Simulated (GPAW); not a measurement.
# WO3 (Pmmn) in GPAW: single point with PBE

Aim: the single point of WO3 with PBE.

All numbers are computed with GPAW 26.7.0; they aren't measurements. Logs are shortened: lines on timing, memory, paths and dates and some standing lists are left out, and cuts for length are marked. The log counts tension as positive stress, the text compression.

### 1 The cell of the first run

Symmetry: Pmmn, No. 59, orthorhombic system. Conventional cell: a = 5.091 Å, b = 5.303 Å, c = 3.935 Å, α = 90.00°, β = 90.00°, γ = 90.00°. W (site symmetry mm2) has 5 O at 1.73 to 1.86 Å as nearest neighbours. Around O (site symmetry mm2) lie 1 W at 1.73 Å. O (site symmetry -1) is surrounded by 2 W at 1.86 Å.

### 2 Single point, PBE (strain = -0.04)

File run.py:

```python
from ase.dft.bandgap import bandgap
from ase.io import read, write
from ase.units import Bohr, GPa
from gpaw import GPAW, PW
from gpaw.elf import elf_from_dft_calculation

atoms = read('POSCAR')

calc = GPAW(mode=PW(800),
            xc='PBE',
            kpts={'size': (4, 4, 5), 'gamma': True},
            occupations={'name': 'fermi-dirac', 'width': 0.05},
            nbands=55,
            convergence={'density': 1e-05, 'energy': 1e-05},
            maxiter=150,
            txt='gpaw.txt')
atoms.calc = calc
energy = atoms.get_potential_energy()
forces = atoms.get_forces()
stress = atoms.get_stress()
calc.write('gs.gpw')
write('result.traj', atoms)
print(f'Energy: {energy:.6f} eV')
print('Forces (eV/A):')
print(forces.round(4))
print('Stress (GPa):', (stress / GPa).round(3))
print('Fermi level:', round(calc.get_fermi_level(), 4), 'eV')
print(f'Gap: {bandgap(calc)[0]:.4f} eV, direct: {bandgap(calc, direct=True)[0]:.4f} eV')

# fields on the real-space grid
write('density.cube', atoms, data=calc.get_pseudo_density() * Bohr**3)
write('potential.cube', atoms, data=calc.get_electrostatic_potential())
write('elf.cube', atoms, data=elf_from_dft_calculation(calc).data)
```

File POSCAR:

```
WO3
1.0
    5.0909760000      0.0000000000      0.0000000000
    0.0000000000      5.3031000000      0.0000000000
    0.0000000000      0.0000000000      3.9348000000
W O
2 6
Direct
    0.0000000000      0.5000000000      0.0664000000
    0.5000000000      0.0000000000      0.9336000000
    0.0000000000      0.5000000000      0.5060000000
    0.5000000000      0.0000000000      0.4940000000
    0.2500000000      0.2500000000      0.0000000000
    0.7500000000      0.2500000000      0.0000000000
    0.7500000000      0.7500000000      0.0000000000
    0.2500000000      0.7500000000      0.0000000000
```

Potentials or basis: GPAW PAW data sets (gpaw-data 1.2.1), pw.

Started as:

```sh
$ OMP_NUM_THREADS=1 python run.py
```

gpaw.txt:

```text
__  _  _
 | _ |_)|_||  |
 |__||  | ||/\| - 26.7.0

Input parameters:
  mode=PW(ecut=800.0),
  convergence={'density': 1e-05, 'energy': 1e-05},
  kpts=MonkhorstPack(size=(4, 4, 5), gamma=True),
  maxiter=150,
  nbands=55,
  occupations=Occupations(name='fermi-dirac', width=0.05),
  xc=XC(name='PBE')

Diagonalizing LCAO Hamiltonian
Converting LCAO to pw mode
    .------------.
   /|            |
  / |            |
 *  |  W         |
 | O|            |
 |  .------------.
 | W   O     O  /
 |/  O     O   /
 *------------*

Atoms  # Å, Bohr magnetons
|   | symbol |        x |        y |        z |    initial magnetic moments |
|---|--------|----------|----------|----------|-----------------------------|
| 0 |      W | 0.000000 | 2.651550 | 0.261271 | ( 0.0000,  0.0000,  0.0000) |
| 1 |      W | 2.545488 | 0.000000 | 3.673529 | ( 0.0000,  0.0000,  0.0000) |
| 2 |      O | 0.000000 | 2.651550 | 1.991009 | ( 0.0000,  0.0000,  0.0000) |
| 3 |      O | 2.545488 | 0.000000 | 1.943791 | ( 0.0000,  0.0000,  0.0000) |
| 4 |      O | 1.272744 | 1.325775 | 0.000000 | ( 0.0000,  0.0000,  0.0000) |
| 5 |      O | 3.818232 | 1.325775 | 0.000000 | ( 0.0000,  0.0000,  0.0000) |
| 6 |      O | 3.818232 | 3.977325 | 0.000000 | ( 0.0000,  0.0000,  0.0000) |
| 7 |      O | 1.272744 | 3.977325 | 0.000000 | ( 0.0000,  0.0000,  0.0000) |

Unit cell  # Å
| periodic |        x |        y |        z |  lengths |    angles |
|----------|----------|----------|----------|----------|-----------|
|      yes | 5.090976 | 0.000000 | 0.000000 | 5.090976 | 90.000000 |
|      yes | 0.000000 | 5.303100 | 0.000000 | 5.303100 | 90.000000 |
|      yes | 0.000000 | 0.000000 | 3.934800 | 3.934800 | 90.000000 |

Number of symmetries: 4
Symmetry operations  # r_c * U_cc + t_c -> r_c
|   | kind |            matrix            |
|---|------|------------------------------|
| 0 |  E   |  1, 0, 0,  0, 1, 0,  0, 0, 1 |
| 1 |  σ   |  1, 0, 0,  0,-1, 0,  0, 0, 1 |
| 2 |  σ   | -1, 0, 0,  0, 1, 0,  0, 0, 1 |
| 3 |  C2  | -1, 0, 0,  0,-1, 0,  0, 0, 1 |

BZ-sampling:
  Number of BZ points: 80
  Number of IBZ points: 27

  Monkhorst-Pack size: [4, 4, 5]
  Monkhorst-Pack shift: [0.125, 0.125, 0.0]

K-points  # in reciprocal-cell coordinates
|     |                                coordinates |     weight |
|-----|--------------------------------------------|------------|
|   0 | (  0.00000000,   0.00000000,   0.00000000) | 0.01250000 |
|   1 | (  0.00000000,   0.00000000,   0.20000000) | 0.02500000 |
|   2 | (  0.00000000,   0.00000000,   0.40000000) | 0.02500000 |
|   3 | (  0.00000000,   0.25000000,   0.00000000) | 0.02500000 |
|   4 | (  0.00000000,   0.25000000,   0.20000000) | 0.05000000 |
|   5 | (  0.00000000,   0.25000000,   0.40000000) | 0.05000000 |
|   6 | (  0.00000000,   0.50000000,   0.00000000) | 0.01250000 |
|   7 | (  0.00000000,   0.50000000,   0.20000000) | 0.02500000 |
|   8 | (  0.00000000,   0.50000000,   0.40000000) | 0.02500000 |
|   9 | (  0.25000000,   0.00000000,   0.00000000) | 0.02500000 |
| ... |                                            |            |
|  26 | (  0.50000000,   0.50000000,   0.40000000) | 0.02500000 |

Plane wave coefficients: 5492
Cutoff: 800.0 eV

Spin-components: 1 (collinear spins)
Bands:           55
Projectors:      42
Spin-degeneracy: 2
Datatype:        complex128

Parallelization:
  kpt:    1
  domain: 1
  band:   1

Density:
  Valence electrons: 64.0
  Components: 1
  Grid points: [35 35 27]
  Charge: 0.0  # |e|

Potential:
  Grid points: [35 35 27]

species:
  W:
    name:    Tungsten
    Z:       74.0
    valence: 14
    core:    60
    charge:  0.0  # [|e|]
    compensation charges:
      type: gauss
      rc: 0.40  # [Å]
      lmax: 2
    cutoffs:
      filter: 2.36  # [Å]
      core: 3.02  # [Å]
    projectors
    | kind |    occ | energy [eV] | rcut [Å] |
    |------|--------|-------------|----------|
    |   5s |  2.000 |     -78.830 |    1.344 |
    |   6s |  2.000 |      -5.697 |    1.344 |
    |   5p |  6.000 |     -43.233 |    1.355 |
    |   6p |  0.000 |      -1.367 |    1.355 |
    |   5d |  4.000 |      -4.494 |    1.228 |
    |    d |        |      22.717 |    1.228 |

    Using partial waves for W as LCAO basis

  O:
    name:    Oxygen
    Z:       8.0
    valence: 6
    core:    2
    charge:  0.0  # [|e|]
    compensation charges:
      type: gauss
      rc: 0.21  # [Å]
      lmax: 2
    cutoffs:
      filter: 1.17  # [Å]
      core: 0.83  # [Å]
    projectors
    | kind |    occ | energy [eV] | rcut [Å] |
    |------|--------|-------------|----------|
    |   2s |  2.000 |     -23.961 |    0.688 |
    |   2p |  4.000 |      -9.029 |    0.598 |
    |    s |        |       3.251 |    0.688 |
    |    p |        |      18.182 |    0.598 |
    |    d |        |       0.000 |    0.619 |

    Using partial waves for O as LCAO basis

Reference energy: -889788.457117  # eV

eigensolver:
  PPCG
  Converge bands: occupied
  niter=2

density mixing:
  MSR1-Mixer
  Pratt-step length: 0.05
  Maximum mixing coefficient: 0.75
  Old densities: 10
  SVD Regularization: 0.005
  Good broyden scale: 1.0
  Trust region scale: 1.0
  Backstep threshold: 4.0
  History deletion threshold: 6.0
  Fourier metric: weight=20.0, sigma=0.015

occupation numbers:
  Fermi-Dirac:
    width: 0.0500  # eV

poisson solver:
  ecut: 6400.0  # eV

xc functional:
  name: PBE with 2 nearest neighbor stencil

convergence criteria:
[... 6 lines left out ...]
|iter     | |      energy | eigst |  dens |
|---------|-|-------------|-------|-------|
|iter:   1| |  -83.726271 | +0.34 |       |
|iter:   2| |  -79.950492 | -1.40 | -0.76 |
|iter:   3| |  -71.294231 | -0.64 | -0.82 |
|iter:   4| |  -71.231223 | -2.50 | -1.53 |
|iter:   5| |  -71.239103 | -2.82 | -1.74 |
|iter:   6| |  -71.232513 | -3.81 | -2.41 |
|iter:   7| |  -71.231938 | -4.77 | -2.92 |
|iter:   8| |  -71.231985c| -5.77 | -3.26 |
|iter:   9| |  -71.231988c| -6.92 | -3.90 |
|iter:  10| |  -71.231988c| -7.62c| -4.41 |
|iter:  11| |  -71.231988c| -8.20c| -4.64 |
|iter:  12| |  -71.231988c| -8.44c| -5.26c|

Converged in 12 steps
Energy contributions relative to reference atoms: (reference = -889788.457117)

Energy contributions:
  Kinetic:          98.061737
  Coulomb:        -107.750663
  Zero:              1.808585
  External:          0.000000
  Xc:              -63.351581
  Entropy:          -0.000132
  Spinorbit:         0.000000
  ----------------------------
  Free energy:     -71.232054
  Extrapolated:    -71.231988

dipole moment: (-33.476902, -34.871751, -44.065767)  # |e|*Ang

Fermi level: 3.998
Eigenvalues  # (at kpt = [0.000, 0.000, 0.000])
| band index |      eig [eV] | occ [0-2] |
|------------|---------------|-----------|
|          0 |       -70.749 |     2.000 |
|        ... |               |           |
|         24 |         1.152 |     2.000 |
|         25 |         2.008 |     2.000 |
|         26 |         2.039 |     2.000 |
|         27 |         2.063 |     2.000 |
|         28 |         2.253 |     2.000 |
|         29 |         2.282 |     2.000 |
[... 8 lines left out ...]
|         38 |         9.572 |     0.000 |
|         39 |         9.897 |     0.000 |
|        ... |               |           |
|         54 |        22.397 |     0.000 |

Gap: 0.651 eV
Transition (v -> c):
  (s=0, k=2, n=31, [0.00, 0.00, 0.40]) -> (s=0, k=0, n=32, [0.00, 0.00, 0.00])
Direct/indirect transitions are different
Direct gap: 0.657 eV
Transition at: (s=0, k=0, n=31, [0.00, 0.00, 0.00])

Forces  # eV/Ang
|        x |        y |        z |
|----------|----------|----------|
|  0.00000 |  0.00000 |  0.10262 |  # W    0
|  0.00000 |  0.00000 | -0.10265 |  # W    1
|  0.00000 |  0.00000 |  1.05676 |  # O    2
|  0.00000 |  0.00000 | -1.05670 |  # O    3
|  0.00005 | -0.00001 | -0.00002 |  # O    4
| -0.00005 | -0.00001 | -0.00002 |  # O    5
| -0.00005 |  0.00001 | -0.00002 |  # O    6
|  0.00005 |  0.00001 | -0.00002 |  # O    7

Stress tensor  # eV/Ang^3
|         x |         y |         z |
|-----------|-----------|-----------|
| -0.154454 |  0.000000 |  0.000000 |
|  0.000000 | -0.120337 |  0.000000 |
|  0.000000 |  0.000000 | -0.074217 |

# Writing to gs.gpw (mode='')
```

Wall time 2.8 min (1 thread of Arm Neoverse V2, shared host); peak memory 0.36 GiB.

What came out:

| Quantity | Value |
| --- | --- |
| Free energy | -71.2321 eV |
| Pressure | 18.6 GPa |
| Largest force | 1.057 eV/Å |
| Band gap on the k mesh | 0.65 eV, indirect (least direct gap 0.66 eV) |

Forces on the atoms (eV/Å):
```
W    0.000  0.000  0.103
W    0.000  0.000 -0.103
O    0.000  0.000  1.057
O    0.000  0.000 -1.057
O    0.000  0.000  0.000
O    0.000  0.000  0.000
O    0.000  0.000  0.000
O    0.000  0.000  0.000
```

Stress tensor (GPa, compression positive):
```
24.75  0.00  0.00
 0.00 19.28  0.00
 0.00  0.00 11.89
```

Levels at points of the mesh, in eV from the valence-band top:
```tsv
k point	band 30	band 31	band 32	band 33	band 34	band 35
(0.00, 0.00, 0.00)	-1.39	-1.02	-0.01	0.65	1.71	1.74
(0.00, 0.50, 0.00)	-1.99	-0.74	-0.74	3.46	3.46	3.71
(0.50, 0.00, 0.00)	-1.99	-1.03	-1.03	3.38	3.38	3.78
(0.50, 0.50, 0.00)	-1.63	-1.56	-1.56	1.88	1.88	4.42
```

Caveat: the density grid can change from cell to cell, which puts small steps into energies and stress; spin-orbit coupling is left out, which moves the levels of the heavy elements; an odd mesh through Γ misses points on the zone boundary, where band edges often lie; the cell was measured hot, at 1200 K; forces of over 1 eV/Å show positions far from the minimum, so gaps and moduli don't describe the material at rest.
